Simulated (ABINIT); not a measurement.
ScGa3:

```xyz
4
Lattice="4.0950 0.0000 0.0000 0.0000 4.0950 0.0000 0.0000 0.0000 4.0950" Properties=species:S:1:pos:R:3 pbc="T T T"
Ga    2.0475    2.0475    0.0000
Ga    2.0475    0.0000    2.0475
Ga    0.0000    2.0475    2.0475
Sc    0.0000    0.0000    0.0000
```

Base run:

```yaml
Program: ABINIT 10.8.3 (patched build)
Functional: RPBE
Potentials_or_basis: JTH PAW PBE v2.0
Cutoff: 463 eV
k_mesh: 7 × 7 × 7
Occupations: fermi-dirac, width 0.05 eV
Spin: no spin polarisation
```

Its results: band gap on the k mesh none (metal or under the smearing width); pressure 3.6 GPa.

Task: After a change of settings the same cell gave: band gap on the k mesh none (metal or under the smearing width); pressure -2.4 GPa. Which change was it?
A. functional from RPBE to PW91
B. functional from RPBE to WC
C. functional from RPBE to BP86
D. functional from RPBE to HCTH407

Result: B.

WC binds more tightly than RPBE, so the same cell stands under less pressure.

Caveats: the PAW data sets were made with another functional, which shifts forces and pressure a little.

Runs at the PBE level aren't shown here.

Timing: 11 timed runs behind this (inputs of 4 atoms) took 17 s to 1.9 min of wall time each (median 87 s), on one thread of Arm Neoverse V2. Among them: BP86 band structure, 86 s; PW91 band structure, 1.9 min. The times give a sense of scale, and aren't a controlled comparison. The hosts were shared with other jobs, which can slow a run.
